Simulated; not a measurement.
Li₇Ge₂: field gradients at two levels of theory

Cell: a computed structure from the Materials Project (it need not be an observed phase), taken as it stands.

```
Li Ge
1.0
     4.55679   -6.53614    0.00000
     4.55679    6.53614    0.00000
     0.00000    0.00000    4.45756
Li Ge
14 4
Direct
  0.49937 0.81604 0.50000
  0.50063 0.18396 0.50000
  0.81604 0.49937 0.50000
  0.18396 0.50063 0.50000
  0.00000 0.00000 0.00000
  0.50000 0.50000 0.50000
  0.33974 0.33974 0.00000
  0.66026 0.66026 0.00000
  0.82694 0.17306 0.50000
  0.17306 0.82694 0.50000
  0.02388 0.34524 0.00000
  0.97612 0.65476 0.00000
  0.34524 0.02388 0.00000
  0.65476 0.97612 0.00000
  0.84582 0.84582 0.50000
  0.15418 0.15418 0.50000
  0.32010 0.67990 0.00000
  0.67990 0.32010 0.00000
```

Atoms are numbered from 1 in the order listed; like atoms form one site, named after its first atom.

First run. All values are calculated (DFT, PBE, plane waves and PAW, scalar-relativistic, 420 eV cutoff, Γ-centred 5×5×8 k-points, Fermi–Dirac smearing 0.05 eV), not measured.

```json
{"site": "Li1", "atom": "1", "V_zz (10²¹ V/m²)": "0.19", "η": "0.27"}
{"site": "Li5", "atom": "5", "V_zz (10²¹ V/m²)": "0.25", "η": "0.22"}
{"site": "Li6", "atom": "6", "V_zz (10²¹ V/m²)": "0.080", "η": "0.57"}
{"site": "Li7", "atom": "7", "V_zz (10²¹ V/m²)": "0.040", "η": "0.58"}
{"site": "Li9", "atom": "9", "V_zz (10²¹ V/m²)": "-0.053", "η": "0.42"}
{"site": "Li11", "atom": "11", "V_zz (10²¹ V/m²)": "-0.099", "η": "0.05"}
{"site": "Ge15", "atom": "15", "V_zz (10²¹ V/m²)": "10.22", "η": "0.31"}
{"site": "Ge17", "atom": "17", "V_zz (10²¹ V/m²)": "2.96", "η": "0.05"}
```

Second run. The same atoms and settings, except that the functional is r2SCAN and the cutoff is 500 eV.

(1) Given the first result, estimate the second.

Results:

(1) 

```csv
site,atom,V_zz,η,change of V_zz
Li1,1,0.21,0.23,+0.02
Li5,5,0.28,0.22,+0.03
Li6,6,0.083,0.69,0.00
Li7,7,0.041,0.38,0.00
Li9,9,-0.066,0.20,-0.01
Li11,11,-0.11,0.06,-0.01
Ge15,15,11.85,0.20,+1.63
Ge17,17,2.94,0.05,-0.02
```

The largest change of V_zz is on Ge15, from 10.22 to 11.85. In per cent, |V_zz| changes by -1 to +16 on Ge (all sites that start above 2).

With no gap above 0.1 eV, as in a metal, the gradients converge slowly in k; expect changes of a tenth or more on a denser mesh. With these PAW files V_zz is typically within 2 to 3 % of all-electron values, but misses above 10 % occur on Li.

Timing: of two timed runs behind this (inputs of 18 atoms), the shorter needed 43 s of wall time and the longer 90 s, on one thread of Intel Xeon 6975P-C (Granite Rapids). Launch command: `dft run input.yaml --threads 1 --pin off --max-ram 2560MiB --backend cpu --events-out ev --progress --plain --runs-dir out`. The hosts were shared with other jobs. The program was a development build.
